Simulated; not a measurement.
Write the native input for the program that does the following.

```
Task                : elastic constants
Functional          : PBE
Potentials or basis : all-electron LAPW, scalar-relativistic
Cutoff              : 215 eV (chosen from the basis error)
Basis error allowed : 0.001 eV/atom
k mesh              : 6 × 6 × 6
Occupations         : fermi-dirac, width 0.05 eV
Spin                : no spin polarisation
```

InTe:

```
CELL_PARAMETERS angstrom
0.00000 3.08000 3.08000
3.08000 0.00000 3.08000
3.08000 3.08000 0.00000
ATOMIC_POSITIONS crystal
Te 0.50000 0.50000 0.50000
In 0.00000 0.00000 0.00000
```

These files were run (other wordings do the same):

input.yaml

```yaml
crystal:
  lattice:
    - [0.0, 3.08, 3.08]
    - [3.08, 0.0, 3.08]
    - [3.08, 3.08, 0.0]
  atoms:
    - { symbol: Te, position: [0.5, 0.5, 0.5] }
    - { symbol: In, position: [0.0, 0.0, 0.0] }
kpoints:
  mp_grid: { grid: [6, 6, 6] }
scf:
  occupations: { method: fermi_dirac, width: 0.05 }
hamiltonian:
  xc: pbe
  pseudopotentials: { kind: all_electron, lapw: { basis_error: 0.001 } }
output:
  forces: true
  stress: true
elastic:
  mode: relaxed_ion
  stencil: two_point
```

Potentials or basis: all-electron LAPW, scalar-relativistic.

Launch:

```bash
$ dft run input.yaml --threads 1 --pin off --max-ram 3072MiB --backend cpu --events-out ev --progress --plain --runs-dir out
```

Results of the run:

```yaml
Pressure: 2.9 GPa
Band_gap_on_the_k_mesh: none (metal or under the smearing width)
Elastic_constants_C11_C12_C44: 74, 41, -4 GPa
Voigt_bulk_modulus: 52 GPa
```

Caveat: the k mesh is thin for a metal, which can move the energy by tens of meV per atom; a metal's response needs a denser mesh; the elastic tensor has a negative eigenvalue, so either the cell is unstable as it stands or the mesh is too thin.

Wall time 58 s on 1 thread of Intel(R) Xeon(R) Platinum 8259CL CPU @ 2.50GHz (Skylake/Cascade Lake) (shared host), peak memory 0.44 GiB.
